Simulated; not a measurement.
All numbers below come from DFT PBE, scalar-relativistic, plane waves, PAW. Settings: cutoff 420 eV, Γ-centred meshes spaced at most about 0.3 Å⁻¹, and about 0.25 Å⁻¹ or finer for metals (2π included), Gaussian smearing. Spin is collinear.

All energies are static (0 K, no zero-point motion).

Compare these two cells of MnPt, each relaxed at this level.

A. (parallel moments up to 3.9 μB)

```cif
data_structure
_symmetry_space_group_name_H-M 'P4/mmm'
_symmetry_Int_Tables_number 123
_cell_length_a 2.9367
_cell_length_b 2.9367
_cell_length_c 3.5088
_cell_angle_alpha 90.000
_cell_angle_beta 90.000
_cell_angle_gamma 90.000
_cell_volume 30.26
loop_
_atom_site_label
_atom_site_type_symbol
_atom_site_symmetry_multiplicity
_atom_site_Wyckoff_symbol
_atom_site_fract_x
_atom_site_fract_y
_atom_site_fract_z
_atom_site_occupancy
Mn1 Mn 1 a 0.00000 0.00000 0.00000 1
Pt1 Pt 1 d 0.50000 0.50000 0.50000 1
```

B. (parallel moments up to 3.7 μB)

```cif
data_structure
_symmetry_space_group_name_H-M 'R-3m:H'
_symmetry_Int_Tables_number 166
_cell_length_a 2.8600
_cell_length_b 2.8600
_cell_length_c 12.8452
_cell_angle_alpha 90.000
_cell_angle_beta 90.000
_cell_angle_gamma 120.000
_cell_volume 90.99
loop_
_atom_site_label
_atom_site_type_symbol
_atom_site_symmetry_multiplicity
_atom_site_Wyckoff_symbol
_atom_site_fract_x
_atom_site_fract_y
_atom_site_fract_z
_atom_site_occupancy
Mn1 Mn 3 a 0.00000 0.00000 0.00000 1
Pt1 Pt 3 b 0.33333 0.66667 0.16667 1
```

Problem. Which form is favoured at zero pressure, and by what margin per atom?

Solution. A is lower, by 197 meV/atom. A has the tetragonally distorted caesium chloride type, space group P4/mmm (No. 123), 15.1 Å³/atom and no gap on its mesh; B has the CuPt (L1_1) type, space group R-3m (No. 166), 15.2 Å³/atom and no gap. In A, around Mn lie 8 Pt at 2.72 Å and 4 Mn at 2.94 Å; Pt is surrounded by 8 Mn at 2.72 Å and 4 Pt at 2.94 Å. In B, around Mn lie 6 Pt at 2.70 Å and 6 Mn at 2.86 Å; Pt has 6 Mn at 2.70 Å and 6 Pt at 2.86 Å. Origin: A, reached from a cell as deposited in COD, among other starts; B, invented. Shaken at random and relaxed again, A came back. Checks on A: no imaginary mode at Γ (other wave vectors untested).

Spin–orbit coupling, which can matter for Pt, is left out. Another magnetic order may lie lower. Cells without such a test can be saddle points.
